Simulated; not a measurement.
# IrPt (R-3m): reference runs

Aim: a first look at IrPt with PBEsol, on the cell as given and on a disturbed one.

Everything below comes from runs of the program. Logs are shortened: lines on timing, memory, paths and dates and some standing lists are left out, and cuts for length are marked.

## Step 1: Starting point

Symmetry: R-3m, No. 166, trigonal system. Conventional cell: a = 2.785 Å, b = 2.785 Å, c = 13.499 Å, α = 90.00°, β = 90.00°, γ = 120.00°. Pt (site symmetry -3m) has 6 Ir at 2.77 Å and 6 Pt at 2.78 Å as nearest neighbours. Around Ir (site symmetry -3m) lie 6 Pt at 2.77 Å and 6 Ir at 2.78 Å.

The cell comes from a database or a generator and needn't be the stable form of this composition.

## Step 2: Single point, PBEsol

input.yaml

```yaml
crystal:
  lattice:
    - [1.3924249017, 0.8039168918, 4.4996969227]
    - [-1.3924249017, 0.8039168918, 4.4996969227]
    - [0.0, -1.6078337837, 4.4996969227]
  atoms:
    - { symbol: Pt, position: [0.5, 0.5, 0.5] }
    - { symbol: Ir, position: [0.0, 0.0, 0.0] }
hamiltonian:
  xc: pbesol
  pseudopotentials: { kind: paw }
kpoints:
  mp_grid: { grid: [11, 11, 11] }
scf:
  occupations: { method: fermi_dirac, width: 0.05 }
output:
  forces: true
  stress: true
  eigenvalues: true
```

Potentials or basis: built-in PAW.

Run with:

```
dft run input.yaml --threads 2 --pin off --max-ram 5632MiB --backend cpu --events-out ev --progress --plain --runs-dir out
```

What it wrote:

```text
Warning: RAYON_NUM_THREADS=2 ignored (pool sized by the plan → 2); use --threads N
basis.fft_grid_basis auto: the FFT boxes are laid along the combinations [[1, 0, -1], [0, 1, -1], [0, 0, 1]] of the cell's own vectors, 2.785, 2.785 and 4.778 Å long. The dense box has 20×20×32 points. Along the cell's own vectors, as sized, it would have 32×32×32, 2.56 times as many. Of the 12 symmetry operations that the crystal satisfies within crystal.symmetry.tolerance (time reversal apart; of a slab, those that keep its plane) the dense box along the cell's own vectors carries 12, and the one as laid loses 8 of those. basis.fft_grid_basis: typed keeps the cell's own vectors: state it where this run's energies or levels are differenced outside the engine with another run's, or held beside a run that keeps those vectors.
Engine: dft, aarch64-unknown-linux-gnu
Pseudopotentials: kind: paw
Pseudopotential: Pt, paw, valence charge 18, recommended cutoff 420 eV (normal), Pt.paw
Pseudopotential: Ir, paw, valence charge 17, recommended cutoff 420 eV (normal), Ir.paw
Functional definition: PBEsol
  exchange = pbesol_x
  correlation = pbesol_c
Crystal: 2 atoms, lattice volume = 30.222 Å³
Basis set: ecut = 420 eV, 603 PW (Γ), FFT grids on a1−a3, a2−a3, a3, exchange–correlation on 40×40×64 points (8 copies of the dense FFT grid, shifted against one another)
Bands: 22, of which v1, the nominal top of the filled ones, is band 18 counted from 1 (17 counted from 0)
Symmetry: 12 space group operations
Space group: R-3m (ITA 166), of the structure as read, at distance tolerance 3.1e-5 Å
k-points: 146 of 1331
Non-local potential: Pt, projectors of the file, l = 0: 3, l = 1: 2, l = 2: 2, l = 3: 1
Non-local potential: Ir, projectors of the file, l = 0: 3, l = 1: 2, l = 2: 2, l = 3: 1
PAW form: soft (Blöchl's): semilocal exchange-correlation on the pseudo side does not see the compensation charge
PAW frozen core: Pt, regenerated for the run's functional, and the local potential with it (the file was generated under x = pbe(κ = 0.804, μ = 0.2195149727645171), c = pbe(β = 0.06672455060314922))
PAW frozen core: Ir, regenerated for the run's functional, and the local potential with it (the file was generated under x = pbe(κ = 0.804, μ = 0.2195149727645171), c = pbe(β = 0.06672455060314922))
PAW one-centre angular grid: Pt, 590 points (default); XC on 64 Gauss nodes
PAW one-centre angular grid: Ir, 590 points (default); XC on 64 Gauss nodes
Initial density: superposition of atomic densities (neutral atoms: chi_scale 0, normalization atom), corrected by the library's trained network
Initial wavefunctions: pseudopotential atomic-orbital guess
Functional: x = pbesol(κ = 0.804, μ = 0.12345679012345678), c = pbesol(β = 0.046)
SCF iter   1: F=—  HF=-24182.645305 eV  |F-HF|=—  |Δ(HF+E_count)|=         —  Δρ=7.67e-3  dr2=1.43e-2  ethr=1.77e-3  ⟨swp⟩=5.4  Hψ=12618  notcnv=0
preconditioner: auto → Kerker (q_TF=auto, 2.796 Å⁻¹)  [metal: Δε(μ)=0.003 eV  Ē_g=9.160 eV  σ=0.050 eV  W_gap=0.01  n_scr=16 (ndim 8)  ℏωp=29.4 eV  f_vac=0.000  D(μ)=3.46/eV (n_scr^D=48)]
SCF iter   2: F=—  HF=-24182.644144 eV  |F-HF|=—  |Δ(HF+E_count)|=   1.16e-3  Δρ=4.03e-3  dr2=4.73e-3  ethr=4.08e-5  ⟨swp⟩=2.2  Hψ=5239  notcnv=0
SCF iter   3: F=—  HF=-24182.643205 eV  |F-HF|=—  |Δ(HF+E_count)|=   9.40e-4  Δρ=5.53e-4  dr2=1.95e-4  ethr=1.35e-5  ⟨swp⟩=2.0  Hψ=4309  notcnv=0
SCF iter   4: F=—  HF=-24182.643172 eV  |F-HF|=—  |Δ(HF+E_count)|=   3.24e-5  Δρ=1.22e-4  dr2=1.40e-5  ethr=5.58e-7  ⟨swp⟩=1.1  Hψ=3313  notcnv=0
SCF iter   5: F=—  HF=-24182.643166 eV  |F-HF|=—  |Δ(HF+E_count)|=   6.20e-6  Δρ=3.28e-5  dr2=2.08e-7  ethr=4.01e-8  ⟨swp⟩=1.3  Hψ=3294  notcnv=0
SCF iter   6: F=-24182.643166 eV  HF=-24182.643166 eV  |F-HF|=3.19e-9  |Δ(HF+E_count)|=   2.37e-8  Δρ=6.57e-6  dr2=9.58e-9  ethr=2.86e-10  ⟨swp⟩=4.6  Hψ=11689  notcnv=0
SCF 1 converged in 6 iterations: F = -24182.643166 eV  dr2 = 9.58e-9
SCF converged after 6 iterations
Free energy (F): -24182.643166 eV
Harris-Foulkes:  -24182.643166 eV  (|F-HF|=3.19e-9)
Internal energy: -24182.615613 eV  (E = F + TS)
E sigma→0 (E₀):  -24182.629390 eV
Entropy (-TS):   -0.027553 eV (-13.776 meV/atom)
Fermi energy:    23.429168 eV
--- Per-component energies (eV) ---
  E_band       = -248.636957
  E_kinetic    = 1258.323530
  E_local      = -2612.157361  (includes V_loc(G=0)·N_el)
  E_nonlocal   = 278.354027
  E_hartree    = 976.316148
  E_xc         = -525.815668
  E_vxc        = -600.749969  (∫ρ·V_xc dr)
  E_paw        = -18404.680480  (= ΣΔE_a)
  E_vpaw       = -525.036479  (= ΣTr[D̂ρ^β])
  E_aug_tail   = 0.000255  (compensation charges beyond the density's cutoff)
  E_ewald      = -5153.508329
  E_core_change = 0.552266  (= ΣΔE_core)
  E_smearing   = -0.027553  (= −TS)
  E_closure    = 0.000000  (closes the sum)
  Σ components = -24182.643166   (vs F -24182.643166, Δ=0.00e0)
--- Forces (eV/Å), atoms counted from 1 ---
  atom   1  Pt    -0.00000000     0.00000000     0.00000000
  atom   2  Ir     0.00000000     0.00000000    -0.00000000
  max |Σ_I F_I| component: 7.57e-29 eV/Å
--- Stress (GPa, compression-positive) ---
      -12.193536       0.000000      -0.000000
        0.000000     -12.193536      -0.000000
       -0.000000      -0.000000     -10.834112
  P = ⅓ Tr σ = -11.7404 GPa (-117.404 kbar)
--- Band table (eV; the first three rows and the last of 146) ---
  k-point 0: bands = ["-75.4217", "-69.0711", "-29.7189", "-29.3779", "-29.3779", "-25.8664", "-25.6797", "-25.6797", "12.9845", "15.9770", "19.4267", "19.4267", "19.7784", "19.7784", "19.7870", "21.9873", "21.9873", "22.8608", "23.9137", "23.9137", "29.7291", "37.0188"]
  k-point 1: bands = ["-75.4201", "-69.0687", "-29.7140", "-29.4056", "-29.3847", "-25.8634", "-25.7170", "-25.6888", "13.2910", "16.2435", "19.2498", "19.5601", "19.6153", "19.9176", "19.9370", "21.5879", "21.9372", "22.0536", "23.7921", "25.2933", "29.6850", "37.5283"]
  k-point 2: bands = ["-75.4157", "-69.0622", "-29.7010", "-29.4796", "-29.4029", "-25.8556", "-25.8164", "-25.7131", "14.1535", "16.9367", "18.8350", "19.0555", "20.0641", "20.1674", "20.4055", "20.5396", "21.4724", "22.3183", "23.4767", "26.9169", "29.9382", "37.7535"]
  k-point 145: bands = ["-75.4200", "-69.0688", "-29.6991", "-29.4059", "-29.3844", "-25.8859", "-25.7169", "-25.6893", "15.2704", "15.5025", "18.7901", "19.1076", "19.8753", "19.9892", "20.3772", "20.6804", "21.3815", "21.6609", "22.8111", "23.0886", "36.6498", "37.2959"]
```

Run time: 2.1 s. Hardware: 2 threads of Arm Neoverse V2, shared host; peak memory 0.36 GiB.

What came out:

```
Free energy            : -24182.6432 eV
Pressure               : -11.7 GPa
Band gap on the k mesh : none (metal or under the smearing width)
```

Caveat: the PAW data sets come from PBE, with cores solved anew for the run's functional, which leaves a small shift of forces and pressure. The run has no spin-orbit coupling, so splittings on Ir, Pt are missing.

## Step 3: Single point, PBEsol (atoms moved at random, drawn with an rms of 0.05 Å)

input.yaml: that of step 2 with these lines changed.

```diff
@@ -6,4 +6,4 @@
   atoms:
-    - { symbol: Pt, position: [0.5, 0.5, 0.5] }
-    - { symbol: Ir, position: [0.0, 0.0, 0.0] }
+    - { symbol: Pt, position: [0.492468, 0.509256, 0.502901] }
+    - { symbol: Ir, position: [0.014899, -0.000694, -0.004334] }
 hamiltonian:
```

Potentials or basis: built-in PAW.

Run with:

```
dft run input.yaml --threads 2 --pin off --max-ram 5632MiB --backend cpu --events-out ev --progress --plain --runs-dir out
```

What it wrote:

```text
Warning: RAYON_NUM_THREADS=2 ignored (pool sized by the plan → 2); use --threads N
basis.fft_grid_basis auto: the FFT boxes are laid along the combinations [[1, 0, -1], [0, 1, -1], [0, 0, 1]] of the cell's own vectors, 2.785, 2.785 and 4.778 Å long. The dense box has 20×20×32 points. Along the cell's own vectors, as sized, it would have 32×32×32, 2.56 times as many. basis.fft_grid_basis: typed keeps the cell's own vectors: state it where this run's energies or levels are differenced outside the engine with another run's, or held beside a run that keeps those vectors.
[... 7 set-up lines as earlier in the session ...]
Crystal: 2 atoms, lattice volume = 30.222 Å³
Basis set: ecut = 420 eV, 603 PW (Γ), FFT grids on a1−a3, a2−a3, a3, exchange–correlation on 40×40×64 points (8 copies of the dense FFT grid, shifted against one another)
Bands: 22, of which v1, the nominal top of the filled ones, is band 18 counted from 1 (17 counted from 0)
Symmetry: 1 space group operations
Space group: P1 (ITA 1), of the structure as read, at distance tolerance 3.1e-5 Å
k-points: 666 of 1331 (time reversal used)
[... 10 set-up lines as earlier in the session ...]
SCF iter   1: F=—  HF=-24182.637310 eV  |F-HF|=—  |Δ(HF+E_count)|=         —  Δρ=7.71e-3  dr2=1.45e-2  ethr=1.77e-3  ⟨swp⟩=5.3  Hψ=57437  notcnv=0
preconditioner: auto → Kerker (q_TF=auto, 2.796 Å⁻¹)  [metal: Δε(μ)=0.000 eV  Ē_g=9.154 eV  σ=0.050 eV  W_gap=0.00  n_scr=16 (ndim 8)  ℏωp=29.4 eV  f_vac=0.000  D(μ)=3.45/eV (n_scr^D=48)]
SCF iter   2: F=—  HF=-24182.636127 eV  |F-HF|=—  |Δ(HF+E_count)|=   1.18e-3  Δρ=4.06e-3  dr2=4.81e-3  ethr=4.14e-5  ⟨swp⟩=2.2  Hψ=24154  notcnv=0
SCF iter   3: F=—  HF=-24182.635177 eV  |F-HF|=—  |Δ(HF+E_count)|=   9.51e-4  Δρ=5.56e-4  dr2=1.96e-4  ethr=1.37e-5  ⟨swp⟩=2.0  Hψ=19682  notcnv=0
SCF iter   4: F=—  HF=-24182.635146 eV  |F-HF|=—  |Δ(HF+E_count)|=   3.07e-5  Δρ=1.22e-4  dr2=1.42e-5  ethr=5.59e-7  ⟨swp⟩=1.1  Hψ=15172  notcnv=0
SCF iter   5: F=—  HF=-24182.635146 eV  |F-HF|=—  |Δ(HF+E_count)|=   9.67e-8  Δρ=3.30e-5  dr2=2.09e-7  ethr=4.04e-8  ⟨swp⟩=1.2  Hψ=14890  notcnv=0
SCF iter   6: F=-24182.635146 eV  HF=-24182.635146 eV  |F-HF|=3.34e-9  |Δ(HF+E_count)|=   2.52e-8  Δρ=6.57e-6  dr2=9.89e-9  ethr=2.86e-10  ⟨swp⟩=4.6  Hψ=52719  notcnv=0
SCF 1 converged in 6 iterations: F = -24182.635146 eV  dr2 = 9.89e-9
SCF converged after 6 iterations
Free energy (F): -24182.635146 eV
Harris-Foulkes:  -24182.635146 eV  (|F-HF|=3.34e-9)
Internal energy: -24182.607619 eV  (E = F + TS)
E sigma→0 (E₀):  -24182.621383 eV
Entropy (-TS):   -0.027527 eV (-13.763 meV/atom)
Fermi energy:    23.430539 eV
--- Per-component energies (eV) ---
  E_band       = -248.656952
  E_kinetic    = 1258.363460
  E_local      = -2613.302631  (includes V_loc(G=0)·N_el)
  E_nonlocal   = 278.363700
  E_hartree    = 976.866336
  E_xc         = -525.825824
  E_vxc        = -600.763293  (∫ρ·V_xc dr)
  E_paw        = -18404.688145  (= ΣΔE_a)
  E_vpaw       = -525.047938  (= ΣTr[D̂ρ^β])
  E_aug_tail   = 0.000255  (compensation charges beyond the density's cutoff)
  E_ewald      = -5152.937037
  E_core_change = 0.552266  (= ΣΔE_core)
  E_smearing   = -0.027527  (= −TS)
  E_closure    = 0.000000  (closes the sum)
  Σ components = -24182.635146   (vs F -24182.635146, Δ=0.00e0)
--- Forces (eV/Å), atoms counted from 1 ---
  atom   1  Pt     0.16785310     0.08041519     0.28440166
  atom   2  Ir    -0.16784797    -0.08041271    -0.28439806
  max |Σ_I F_I| component: 5.13e-6 eV/Å
--- Stress (GPa, compression-positive) ---
      -12.124772      -0.067416       0.075383
       -0.067417     -12.067368       0.009171
        0.075383       0.009171     -10.492134
  P = ⅓ Tr σ = -11.5614 GPa (-115.614 kbar)
--- Band table (eV; the first three rows and the last of 666) ---
  k-point 0: bands = ["-75.4220", "-69.0709", "-29.7202", "-29.3791", "-29.3774", "-25.8670", "-25.6805", "-25.6783", "12.9842", "15.9768", "19.4260", "19.4284", "19.7775", "19.7796", "19.7847", "21.9794", "21.9880", "22.8637", "23.8983", "23.9150", "29.7243", "37.0271"]
  k-point 1: bands = ["-75.4204", "-69.0685", "-29.7154", "-29.4064", "-29.3846", "-25.8641", "-25.7173", "-25.6879", "13.2907", "16.2433", "19.2486", "19.5589", "19.6171", "19.9119", "19.9415", "21.5864", "21.9337", "22.0518", "23.7832", "25.2931", "29.6826", "37.5349"]
  k-point 2: bands = ["-75.4160", "-69.0621", "-29.7024", "-29.4804", "-29.4028", "-25.8563", "-25.8167", "-25.7122", "14.1532", "16.9363", "18.8328", "19.0541", "20.0670", "20.1599", "20.4090", "20.5390", "21.4693", "22.3156", "23.4739", "26.9184", "29.9395", "37.7497"]
  k-point 665: bands = ["-75.4017", "-69.0412", "-29.7143", "-29.6606", "-29.4627", "-26.1275", "-25.8305", "-25.7917", "16.8945", "17.2268", "17.7513", "18.6303", "19.8049", "20.3415", "20.7169", "21.9857", "23.2315", "24.3719", "25.2917", "27.8665", "29.2761", "32.8874"]
```

It took 15 s on 2 threads of Arm Neoverse V2, shared host; peak memory 0.67 GiB.

Results:

| Quantity | Value |
| --- | --- |
| Free energy | -24182.6351 eV |
| Pressure | -11.6 GPa |
| Largest force | 0.340 eV/Å |
| Band gap on the k mesh | none (metal or under the smearing width) |

Forces in eV/Å, atoms in the order of the input:
```
Pt   0.168  0.080  0.284
Ir  -0.168 -0.080 -0.284
```

Caveat: the PAW data sets come from PBE, with cores solved anew for the run's functional, which leaves a small shift of forces and pressure.
